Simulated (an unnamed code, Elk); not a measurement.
# Density of states of Ca

```
Ca
1.0
    -2.20520    2.20520    2.19611
     2.20520   -2.20520    2.19611
     2.20520    2.20520   -2.19611
Ca
1
Direct
  0.50000 0.50000 0.00000
```

Structure from Materials Project entry mp-21 (possibly hypothetical), not relaxed further.

These are results of DFT, PBE, all-electron APW+lo, Dirac cores, scalar-relativistic bands in Elk 11.2.3 with local patches, not measurements.

Sampling and basis: a Γ-centred 9×9×9 k mesh, Fermi–Dirac smearing of 0.0816 eV, R·Kmax = 8 on the mean sphere radius, lmax = 10, no spin polarisation; local orbitals for empty d or f shells were added to the species files; the unnamed code's LAPW agrees with Elk's plain run of this crystal in finding no gap (where the two part, Elk's levels and gaps are left out).

**Question.** Which of the resolved shells contributes most within 0.3 eV of the Fermi level?

**Answer.** Ca d, with 21 % of all states there; Ca p follows with 4 %.

**Question.** Tabulate the density of states.

**Answer.** States per eV and cell, averaged over 0.4 eV, from -4.0 to 5.9 eV, with energies (bin centres) from the Fermi level; empty bins are left out. The partial columns, the largest 4 alone, are parts inside the muffin-tin spheres by angular momentum, or the part between the spheres (interstitial), summed over atoms of an element.
```
E (eV)  total  interstitial  Ca d  Ca s  Ca p
  -3.9   0.06          0.05  0.00  0.01  0.00
  -3.5   0.16          0.14  0.00  0.02  0.00
  -3.1   0.24          0.21  0.00  0.02  0.00
  -2.7   0.31          0.27  0.00  0.03  0.01
  -2.3   0.38          0.33  0.01  0.03  0.01
  -2.0   0.46          0.40  0.01  0.03  0.01
  -1.6   0.57          0.48  0.03  0.04  0.02
  -1.2   0.76          0.63  0.06  0.04  0.02
  -0.8   0.92          0.74  0.11  0.05  0.03
  -0.4   0.85          0.67  0.13  0.03  0.03
   0.0   1.15          0.86  0.22  0.01  0.05
   0.4   1.93          1.39  0.45  0.01  0.08
   0.7   1.61          1.04  0.52  0.01  0.04
   1.1   1.92          1.08  0.80  0.01  0.03
   1.5   2.20          1.11  1.05  0.01  0.02
   1.9   1.51          0.72  0.77  0.01  0.01
   2.3   0.92          0.42  0.48  0.01  0.01
   2.7   1.80          0.72  1.05  0.01  0.02
   3.1   2.96          0.97  1.95  0.01  0.02
   3.4   5.08          1.47  3.54  0.03  0.04
   3.8   2.54          0.69  1.81  0.02  0.02
   4.2   1.77          0.47  1.25  0.03  0.02
   4.6   1.10          0.32  0.72  0.03  0.02
   5.0   1.12          0.47  0.54  0.09  0.03
   5.4   1.39          0.58  0.65  0.11  0.04
   5.8   1.03          0.47  0.45  0.07  0.04
```

Wall time: unnamed code, 4.8 s on one thread (processor not recorded). The unnamed code was a development build.
